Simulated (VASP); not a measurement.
# TaN (P6_3/mmc) in VASP: further runs

Runs on TaN. Level: PBEsol. Tasks: single point.

Everything below comes from runs of VASP 6.6.1. Logs are shortened: lines on timing, memory, paths and dates and some standing lists are left out, and cuts for length are marked.

## Step 1: The structure

The structure is hexagonal, space group P6_3/mmc (No. 194). Conventional cell: a = 3.048 Å, b = 3.048 Å, c = 4.918 Å, α = 90.00°, β = 90.00°, γ = 120.00°. Around Ta (site symmetry -3m) lie 6 N at 2.15 Å and 2 Ta at 2.46 Å. N (site symmetry -6m2) is surrounded by 6 Ta at 2.15 Å.

## Step 2: Single point, PBEsol, collinear spin, typed start

The input, INCAR:

```
  PREC = Accurate
  ENCUT = 520
  EDIFF = 1E-6
  ISMEAR = 0
  SIGMA = 0.05
  LREAL = F
  LASPH = T
  NELM = 150
  ALGO = Normal
  ISIF = 2
  LWAVE = F
  LCHARG = T
  ISPIN = 2
  MAGMOM = 2 2 2 2 0 0 0 0
  LORBIT = 11
  LMAXMIX = 4
  GGA = PS
  LELF = T
  LVHAR = T
  NBANDS = 46
```

The input, KPOINTS:

```
regular mesh
0
Gamma
  7 7 2
```

The input, POSCAR:

```
TaN
1.0
    3.0480018400      0.0000000000      0.0000000000
   -1.5240009200      2.6396470300      0.0000000000
    0.0000000000      0.0000000000      9.8359995600
Ta N
4 4
Direct
    0.0000000000      0.0000000000      0.0000000000
    0.0000000000      0.0000000000      0.2500000000
    0.0000000000      0.0000000000      0.5000000000
    0.0000000000      0.0000000000      0.7500000000
    0.3333333333      0.6666666667      0.1250000000
    0.6666666667      0.3333333333      0.3750000000
    0.3333333333      0.6666666667      0.6250000000
    0.6666666667      0.3333333333      0.8750000000
```

Potentials or basis: VASP PAW PBE potentials, release 64 (Ta_pv, N).

The run is started by

```
$ cat potpaw_PBE.64/Ta_pv/POTCAR potpaw_PBE.64/N/POTCAR > POTCAR
$ mpirun -np 1 vasp_std > vasp.out
```

OUTCAR:

```text
PREC = Accurate
   ENCUT = 520
   EDIFF = 1E-6
   ISMEAR = 0
   LREAL = F
   LASPH = T
   NELM = 150
   ISIF = 2
   ISPIN = 2
   LORBIT = 11
   GGA = PS

 ion  position               nearest neighbor table
   1  0.000  0.000  0.000-   5 2.15   8 2.15   8 2.15   5 2.15   8 2.15   5 2.15   2 2.46   4 2.46

   2  0.000  0.000  0.250-   5 2.15   6 2.15   6 2.15   5 2.15   6 2.15   5 2.15   1 2.46   3 2.46

   3  0.000  0.000  0.500-   6 2.15   7 2.15   6 2.15   7 2.15   6 2.15   7 2.15   2 2.46   4 2.46
[... 14 lines left out ...]
 A1 = (   3.0480018400,   0.0000000000,   0.0000000000)
 A2 = (  -1.5240009200,   2.6396470300,   0.0000000000)
 A3 = (   0.0000000000,   0.0000000000,   9.8359995600)

Analysis of symmetry for initial positions (statically):
=====================================================================
 Subroutine PRICEL returns following result:

  LATTYP: Found a hexagonal cell.
 ALAT       =     3.0480018400
 C/A-ratio  =     1.6135160142
[... 12 lines left out ...]
 Subroutine GETGRP returns: Found 24 space group operations
 (whereof 12 operations were pure point group operations)
 out of a pool of 24 trial point group operations.

The static configuration has the point symmetry D_3d.
 The point group associated with its full space group is D_6h.

Analysis of symmetry for dynamics (positions and initial velocities):
=====================================================================
 Subroutine PRICEL returns following result:

  LATTYP: Found a hexagonal cell.
 ALAT       =     3.0480018400
 C/A-ratio  =     1.6135160142
[... 12 lines left out ...]
 Subroutine GETGRP returns: Found 24 space group operations
 (whereof 12 operations were pure point group operations)
 out of a pool of 24 trial point group operations.

The dynamic configuration has the point symmetry D_3d.
 The point group associated with its full space group is D_6h.

Analysis of structural, dynamic, and magnetic symmetry:
=====================================================================
 Subroutine PRICEL returns following result:

  LATTYP: Found a hexagonal cell.
 ALAT       =     3.0480018400
 C/A-ratio  =     1.6135160142
[... 12 lines left out ...]
 Subroutine GETGRP returns: Found 24 space group operations
 (whereof 12 operations were pure point group operations)
 out of a pool of 24 trial point group operations.

The overall configuration has the point symmetry D_3d.
 The point group associated with its full space group is D_6h.

 Subroutine INISYM returns: Found 24 space group operations
 (whereof 12 operations are pure point group operations),
 and found     2 'primitive' translations

----------------------------------------------------------------------------------------

[... 134 lines left out ...]

  energy without entropy =      -88.62292980  energy(sigma->0) =      -88.62599853

 E-fermi :   9.7182     XC(G=0): -13.9052

 val. band max:        9.7100495951   @ k =   0.1429   0.0000   0.0000
 cond. band min:       9.7278144691   @ k =   0.0000   0.0000   0.0000
 fundamental gap:      0.0177648740
 Fermi energy:         9.7182329681

 spin component 1

 k-point     1 :       0.0000    0.0000    0.0000
  band No.  band energies     occupation
      1     -27.4234      1.00000
      2     -26.0336      1.00000
      3     -26.0336      1.00000
      4     -25.5420      1.00000
      5     -25.5420      1.00000
      6     -25.3559      1.00000
[... 741 lines left out ...]
     43      15.1777      0.00000
     44      15.1777      0.00000
 Fermi energy:         9.7182329681

 spin component 2

 k-point     1 :       0.0000    0.0000    0.0000
  band No.  band energies     occupation
      1     -27.4232      1.00000
      2     -26.0334      1.00000
      3     -26.0334      1.00000
      4     -25.5418      1.00000
      5     -25.5418      1.00000
      6     -25.3557      1.00000
[... 741 lines left out ...]
     43      15.1778      0.00000
     44      15.1778      0.00000
 [bands above 44 left out]

------------------------ aborting loop because EDIFF is reached ----------------------------------------

  FORCE on cell =-STRESS in cart. coord.  units (eV):
  Direction    XX          YY          ZZ          XY          YZ          ZX
  --------------------------------------------------------------------------------------
  -------------------------------------------------------------------------------------
  Total       10.5329943     10.5329944     52.9184060     -0.0000000      0.0000000      0.0000000
  in kB      213.2469609    213.2469618   1071.3657367     -0.0000000      0.0000000      0.0000000
  external PRESSURE =     499.2865531 kB  Pullay stress =       0.0000000 kB

 VOLUME and BASIS-vectors are now :
 -----------------------------------------------------------------------------
  energy-cutoff  :      520.00
  volume of cell :       79.14
      direct lattice vectors                 reciprocal lattice vectors
     3.048001840  0.000000000  0.000000000     0.328083791  0.189419265  0.000000000
    -1.524000920  2.639647030  0.000000000     0.000000000  0.378838530  0.000000000
     0.000000000  0.000000000  9.835999560     0.000000000  0.000000000  0.101667349

 POSITION                                       TOTAL-FORCE (eV/Angst)
 -----------------------------------------------------------------------------------
      0.00000      0.00000      0.00000         0.000000     -0.000000     -0.000000
      0.00000      0.00000      2.45900         0.000000     -0.000000     -0.000000
      0.00000      0.00000      4.91800         0.000000     -0.000000     -0.000000
      0.00000      0.00000      7.37700         0.000000     -0.000000     -0.000000
     -0.00000      1.75976      1.22950         0.000000      0.000000     -0.000000
      1.52400      0.87988      3.68850        -0.000000      0.000000      0.000000
     -0.00000      1.75976      6.14750         0.000000     -0.000000      0.000000
      1.52400      0.87988      8.60650        -0.000000      0.000000      0.000000
 -----------------------------------------------------------------------------------
    total drift:                               -0.000000      0.000000      0.000000

  FREE ENERGIE OF THE ION-ELECTRON SYSTEM (eV)
  ---------------------------------------------------
  free  energy   TOTEN  =       -88.6290672480 eV

  energy  without entropy=      -88.6229298035  energy(sigma->0) =      -88.62599853

 total charge

# of ion       s       p       d       tot
------------------------------------------
    1        0.330   6.299   2.728   9.357
    2        0.330   6.299   2.728   9.357
    3        0.330   6.299   2.728   9.357
    4        0.330   6.299   2.728   9.357
    5        1.232   2.572   0.000   3.804
    6        1.232   2.572   0.000   3.804
    7        1.232   2.572   0.000   3.804
    8        1.232   2.572   0.000   3.804
--------------------------------------------------
tot          6.248  35.485  10.912  52.645

 magnetization (x)

# of ion       s       p       d       tot
------------------------------------------
    1        0.000   0.000   0.000   0.000
    2        0.000   0.000   0.000   0.000
    3        0.000   0.000   0.000   0.000
    4        0.000   0.000   0.000   0.000
    5       -0.000  -0.000   0.000  -0.000
    6       -0.000  -0.000   0.000  -0.000
    7       -0.000  -0.000   0.000  -0.000
    8       -0.000  -0.000   0.000  -0.000
--------------------------------------------------
tot          0.000  -0.000   0.000   0.000
```

stdout:

```text
POSCAR found type information on POSCAR TaN
 POSCAR found :  2 types and       8 ions
 scaLAPACK will be used
 -----------------------------------------------------------------------------
|                                                                             |
|                                                                             |
|     You enforced a specific xc type in the INCAR file but a different       |
|     I HOPE YOU KNOW WHAT YOU ARE DOING!                                     |
|                                                                             |
 -----------------------------------------------------------------------------

 LDA part: xc-table for (Slater+PW92), standard interpolation
 POSCAR, INCAR and KPOINTS ok, starting setup
 FFT: planning ... GRIDC
 FFT: planning ... GRID_SOFT
 FFT: planning ... GRID
 WAVECAR not read
 entering main loop
```

It took 2.3 min on 1 thread of Intel Xeon Platinum 8488C (Sapphire Rapids), shared host; peak memory 0.28 GiB.

What came out:

```yaml
Free_energy: -88.6291 eV
Pressure: 49.9 GPa
Band_gap_on_the_k_mesh: none (metal or under the smearing width)
Net_moment: 0.00 μB per cell
Valence_electrons_inside_the_program's_atomic_spheres: Ta 9.36; N 3.80
```

Stress tensor (GPa, compression positive):
```
 21.32   0.00   0.00
  0.00  21.32   0.00
  0.00   0.00 107.14
```

Caveat: the pressure on the cell as given is tens of GPa; the PAW data sets were made with another functional, which shifts forces and pressure a little. The run has no spin-orbit coupling, so splittings on Ta are missing.

## Step 3: Single point, PBEsol, collinear spin, typed start

The input, INCAR:

```
  PREC = Accurate
  ENCUT = 520
  EDIFF = 1E-6
  ISMEAR = 0
  SIGMA = 0.05
  LREAL = F
  LASPH = T
  NELM = 150
  ALGO = Normal
  ISIF = 2
  LWAVE = F
  LCHARG = F
  ISPIN = 2
  MAGMOM = 2 -2 2 -2 0 0 0 0
  LORBIT = 11
  LMAXMIX = 4
  GGA = PS
  NBANDS = 46
```

The input, KPOINTS:

```
Automatic mesh
0
Gamma
  7 7 2
```

POSCAR is that of step 2.

Potentials or basis: VASP PAW PBE potentials, release 64 (Ta_pv, N).

The run is started by

```
$ cat potpaw_PBE.64/Ta_pv/POTCAR potpaw_PBE.64/N/POTCAR > POTCAR
$ mpirun -np 1 vasp_std > vasp.out
```

Wall time 2.2 min (1 thread of Intel Xeon Platinum 8488C (Sapphire Rapids), shared host); peak memory 0.28 GiB.

The run converged. Its results:

* Free energy: -88.6291 eV
* Pressure: 49.9 GPa
* Band gap on the k mesh: none (metal or under the smearing width)
* Net moment: 0.00 μB per cell
* Valence electrons inside the program's atomic spheres: Ta 9.36; N 3.80

Stress tensor (GPa, compression positive):
```
 21.33   0.00   0.00
  0.00  21.33   0.00
  0.00   0.00 107.12
```

Levels at points of the mesh, in eV from the Fermi level:
Spin up:
```csv
k point,band 28,band 29,band 30,band 31,band 32,band 33,band 34,band 35,band 36,band 37
"(0.00, 0.00, 0.00)",-3.60,-3.58,-1.87,-1.87,-0.64,-0.64,0.01,0.01,0.01,0.01
"(0.00, 0.00, 0.50)",-4.78,-3.02,-3.02,-1.35,-1.35,-1.35,-1.35,0.44,0.44,0.44
```
Spin down:
```csv
k point,band 28,band 29,band 30,band 31,band 32,band 33,band 34,band 35,band 36,band 37
"(0.00, 0.00, 0.00)",-3.60,-3.58,-1.87,-1.87,-0.64,-0.64,0.01,0.01,0.01,0.01
"(0.00, 0.00, 0.50)",-4.78,-3.02,-3.02,-1.35,-1.35,-1.35,-1.35,0.44,0.44,0.44
```

Caveat: the pressure on the cell as given is tens of GPa; the PAW data sets were made with another functional, which shifts forces and pressure a little. Spin-orbit coupling is left out, which matters for the levels of Ta.
